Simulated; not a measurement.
# NiAg2O2: a single-point run

Wanted: forces, levels and charges of NiAg2O2 (a database entry, slightly rescaled), nothing relaxed.

All numbers below are computed with an electronic-structure code (DFT, r2SCAN, collinear spin, plane waves, PAW).

## 1. The system as given

Symmetry: R-3m, No. 166, trigonal system. The conventional cell has a = 2.955 Å, b = 2.955 Å, c = 24.427 Å, α = 90.00°, β = 90.00°, γ = 120.00°. Ag (site symmetry 3m) is surrounded by 3 O at 2.54 Å and 3 Ag at 2.86 Å. O (site symmetry 3m) has 3 Ni at 2.00 Å and 3 Ag at 2.54 Å as nearest neighbours. Around Ni (site symmetry -3m) lie 6 O at 2.00 Å.

Its coordinates follow in the input file.

The run reads an earlier solution of this cell.

## 2. Self-consistent run

Input file input.yaml:

```yaml
crystal:
  lattice:
    - [0.0, 1.70632168, 16.28467939]
    - [-1.47771643, -0.85316084, 16.28467939]
    - [1.47771643, -0.85316084, 16.28467939]
  atoms:
    - { symbol: Ag, position: [0.10685, 0.10685, 0.10685] }
    - { symbol: Ag, position: [0.60685, 0.60685, 0.60685] }
    - { symbol: Ag, position: [0.39315, 0.39315, 0.39315] }
    - { symbol: Ag, position: [0.89315, 0.89315, 0.89315] }
    - { symbol: O, position: [0.1881, 0.1881, 0.1881] }
    - { symbol: O, position: [0.6881, 0.6881, 0.6881] }
    - { symbol: O, position: [0.3119, 0.3119, 0.3119] }
    - { symbol: O, position: [0.8119, 0.8119, 0.8119] }
    - { symbol: Ni, position: [0.0, 0.0, 0.0], spin: 2.0 }
    - { symbol: Ni, position: [0.5, 0.5, 0.5], spin: -2.0 }
kpoints:
  mp_grid: { grid: [7, 7, 7], shift: [0, 0, 0] }
  band_path:
    path:
      - [0.0, 0.0, 0.0]
      - [1.0, 1.0, 1.0]
      - [1.0, 0.673986, 1.326014]
      - [0.326014, 0.0, 0.673986]
      - [0.5, 0.0, 0.5]
      - [0.0, 0.0, 0.0]
      - [0.0, -0.336993, 0.336993]
      - [0.663007, 0.336993, 1.0]
      - [0.5, 0.5, 1.0]
      - [0.0, 0.0, 0.0]
    npoints: 6
magnetization:
  spin_polarized: true
scf:
  occupations: { method: fermi_dirac, width: 0.124 }
  lower_state_search: "off"
  max_iter: 200
hamiltonian:
  pseudopotentials: { kind: paw }
  xc: r2scan
basis:
  ecutwfc: 500
  fft_grid_basis: typed
output:
  forces: true
  stress: true
  eigenvalues: true
  bader: true
  populations: true
  elf: true
  write_potential: true
  volumetric_format: npy
  dos:
    e_range: [-12, 8]
    de: 0.05
    projected: { site_lists: { Ag: [Ag], Ni: [Ni], O: [O] } }
checkpoint:
  read: saved_state
```

The log of the run:

```text
Warning: crystal.lattice misses the space group found at crystal.symmetry.tolerance 1.0e-5 in a digit that the deck types, which is why this is a warning: making the lattice exact moves one of its numbers by a whole unit of that number's last typed decimal, or more. The operation that it misses by the most changes a squared length by the fraction 1.75e-6. The run uses the lattice that is a stretch of the typed one, with no rotation, onto the one that keeps every operation to a double's rounding (on a very oblique basis the stretch itself rounds by more); the deck's lattice vector that moved farthest moved by 8.61e-7 Å. To run the lattice as typed, set crystal.symmetry.tolerance under 1.74e-6, the least fraction by which an operation that the lattice misses changes a squared length (the same key also sets how far an atom may lie from its image, so lowering it can lose operations that the atoms keep only within it), or set crystal.symmetry.detect: false (a key that needs symmetry detection or time reversal refuses this as the deck is read). crystal.lattice made exact, in Å and degrees: [[0.0, 1.7063208186466512, 16.28467939], [-1.4777171759542584, -0.8531604093233256, 16.28467939], [1.4777171759542584, -0.8531604093233256, 16.28467939]]. Pasted over the deck's crystal.lattice, beside positions in fractional coordinates, it runs the same cell (given as lengths and angles, that cell in the form's own orientation, a rigid turn of the misfit's size from the one run here, for which a checkpoint.post_process_only pass over this run's state can be refused: where this run relaxes nothing, give such a pass this deck's own crystal.lattice, as typed; behind a relaxation, as crystal.lattice, the state's own cell, identity.cell in its checkpoint.json), and a matrix so pasted ends this notice, except on a very skew basis of the lattice, where the rounding of the pasted numbers themselves can read as a misfit: the cell is then moved again, and that move is told again. The lattice as run is in this notice's lattice.as_run_ang field (Run.prep()["deck_notices"] in Python, the deck_notice line of an events file, deck_notices of dft run --dry-run=json, or deck_notices in record.json in the deck's checkpoint.write directory).
Warning: RAYON_NUM_THREADS=2 ignored (pool sized by the plan → 2); use --threads N
band count auto-derived: 85 (N_el = 136.0; filled up to band 68; 84 by the electrons, moments and atoms)
Engine: dft, aarch64-unknown-linux-gnu
Pseudopotentials: kind: paw
Pseudopotential: Ag, paw, valence charge 19, recommended cutoff 500 eV (meta_gga), Ag.paw
Pseudopotential: O, paw, valence charge 6, recommended cutoff 500 eV (meta_gga), O.paw
Pseudopotential: Ni, paw, valence charge 18, recommended cutoff 500 eV (meta_gga), Ni.paw
Functional definition: r2SCAN
  parameter k0 = 0.174
  parameter k1 = 0.065
  parameter a1 = 4.9479
  exchange = r2scan_x(k0 = k0, k1 = k1, a1 = a1)
  correlation = r2scan_c
Error: memory limit exceeded: the `energy derivatives` phase needs 6.56 GiB against the run's memory maximum of 5.00 GiB; largest carriers: converged xc re-evaluation 2.59 GiB, ion tables 2.03 GiB, iteration grids 0.40 GiB, wavefunctions 0.35 GiB, unmodelled-tail allowance 0.30 GiB; this run sums exchange and correlation above basis.xc_grid: 1 (its plan line states the level, which a resume's fixed deck keeps): xc box scratch, where this phase holds it, is freed by typing basis.xc_grid: 1 where that is served, the dense box, on which forces and the stress change with where the atoms sit on the grid; above 1 it holds sets of fields, each of the dense FFT grid's size, one where xc_sum_sets_ram_shed is told, and more where that grid is small for the threads, which a lower --threads can ease, or where more sets divide its points along the first axis more evenly among the threads; basis.xc_grid: 2 can take less where it holds more than four sets; beside a kernel that the sum folds it holds no such fields, which stand under nonlocal-correlation fold; on files that bring a core charge a lower level frees more under converged xc re-evaluation or converged xc re-evaluation excess, where this phase holds it, and far more under ion tables or, behind the SCF, source scf tables, which hold that charge on the exchange–correlation grid, the cube of the level in points for each point of the dense grid (where the key is left out runs that use forces, runs that use the stress, dielectric runs by a finite field, finite-displacement phonons, runs of phonons.displacement_patterns under a GGA or a meta-GGA, phonons by method: dfpt, dielectric runs by the response, runs on support functions, runs on PAW files under a meta-GGA or a hybrid on one, runs at kind: all_electron or under a hybrid on a GGA, runs under a text's formulas of a gradient, and runs on PAW files that evaluate rPW86 or Becke's exchange or LYP's correlation can take a finer level, which can go by the root key accuracy; a number is taken as typed; a frozen pass over a finer state takes that state's level too); a lower level also moves a phonon response's frequencies, a U that a linear-response series measures and a field's Born charges, by the response (dielectric, § Limitations, in the input reference) or by a finite field; with basis.ecutrho_ratio left out a phonons.method: dfpt run under a GGA can take a denser grid at level 1, and more memory; under checkpoint.post_process_only, output.atomic_orbital_hamiltonian's pass stands at its saved state's level: that level is lowered only in the run that saves the state, and a lower --threads takes less chiefly on a dense grid that is small for the threads; these 85 bands are the automatic count; the count by the electrons, moments and atoms is 84; an scf.n_extra_bands on which a cell solves 84 bands in all can need less memory (or more, where it leaves more of the atoms' orbitals to be made) and can leave out the levels over it with their charge, which can shift the free energy and, with no warning, what is differenced from one; wavefunction blocks cannot be spilled: output.elf is not yet supported with spilled wavefunction blocks
with nothing else changed it takes a maximum of at least 6.57 GiB, with nothing to spare, and 7.22 GiB leaves up to a tenth: --max-ram 7.22GiB where that set the maximum, else more of the term that did, and with no share typed, where 7.22 GiB is over 0.88 of the host's memory or its container's limit, a share of 0.88 or more that holds the maximum too (--max-ram-frac F), where one does; The budget is ten elevenths of this run's memory maximum, which was set by `override`, `--max-ram`. Only more of that lifts it, as far as the next of its terms, where there is one: `probe`, the memory found free on the host or within its container's limit (plus what this process already holds); `hard-limit-fraction`, `--max-ram-frac`'s share of the host's memory or its container's limit, at most the whole. Or run on fewer --threads (every phase holds memory for each worker), or reduce the deck (k-points, bands, cutoff, basis.xc_grid; a resume cannot: its deck is fixed); --dry-run prints the memory plan (there is none under scf.eigensolver.kind: dense, nor of a phonons: deck that is refused for the q-mesh of its integrals; under relax.cell it leaves out what runs after the relaxation; the manual's page Python interface lists what else it leaves out, under The engine at run.memory_plan())
```

Wall time 3.1 s (2 threads of an Arm CPU, shared host); peak memory 0.47 GiB.

## 3. Outcome

```
quantity    value
  ending  refused
```

What this shows: The run ended at the input check. It says: «memory limit exceeded: the `energy derivatives` phase needs 6.56 GiB against the run's memory maximum of 5.00 GiB; largest carriers: converged xc re-evaluation 2.59 GiB, ion tables 2.03 GiB, iteration grids 0.40 GiB ...» The job doesn't fit into the memory allowed. It asks for 6.56 GiB, and 5.00 GiB are there. The cure: raise the memory limit.
